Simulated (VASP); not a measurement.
TaS2:

```
CELL_PARAMETERS angstrom
3.31400 0.00000 0.00000
-1.65700 2.87001 0.00000
0.00000 0.00000 12.09700
ATOMIC_POSITIONS crystal
Ta 0.00000 0.00000 0.25000
Ta 0.00000 0.00000 0.75000
S 0.33333 0.66667 0.12120
S 0.66667 0.33333 0.62120
S 0.33333 0.66667 0.37880
S 0.66667 0.33333 0.87880
```

Base run:

```yaml
Program: VASP 6.6.1
Functional: PBEsol
Potentials_or_basis: VASP PAW PBE potentials, release 64 (Ta_pv, S)
Cutoff: 520 eV
k_mesh: 8 × 8 × 2
Occupations: gaussian, width 0.05 eV
Spin: collinear spin, antiferromagnetic start
Starting_moments: "[0.5, -0.5, 0.0, 0.0, 0.0, 0.0] μB"
Hubbard_terms: Ta d U = 2 eV
```

Its results: band gap on the k mesh none (metal or under the smearing width); pressure 0.9 GPa; net moment 0.00 μB per cell; site moments Ta +0.18, -0.18; S +0.01, -0.01 μB; largest force 0.140 eV/Å.

Problem. The run is repeated on the same cell with these changes: spin from collinear spin, antiferromagnetic start to collinear spin, ferromagnetic start; moments at the start from [0.5, -0.5, 0.0, 0.0, 0.0, 0.0] to [0.5, 0.5, 0.0, 0.0, 0.0, 0.0]. What comes out?

Solution. Band gap on the k mesh none (metal or under the smearing width); pressure 0.8 GPa; net moment 0.41 μB per cell; site moments Ta +0.11; S +0.01 μB; largest force 0.145 eV/Å.

Caveats: the PAW data sets were made with another functional, which shifts forces and pressure a little; this functional lacks dispersion, which binds the layers, so the pressure and a relaxed spacing across them are unreliable.

Run times: of two timed runs behind this (PBEsol+U single point; inputs of 6 atoms), the shorter took 90 s of wall time and the longer 1.7 min, on one MPI rank of Intel Xeon 6975P-C (Granite Rapids). Launch command: `mpirun -np 1 vasp_std > vasp.out`. The hosts were shared with other jobs.
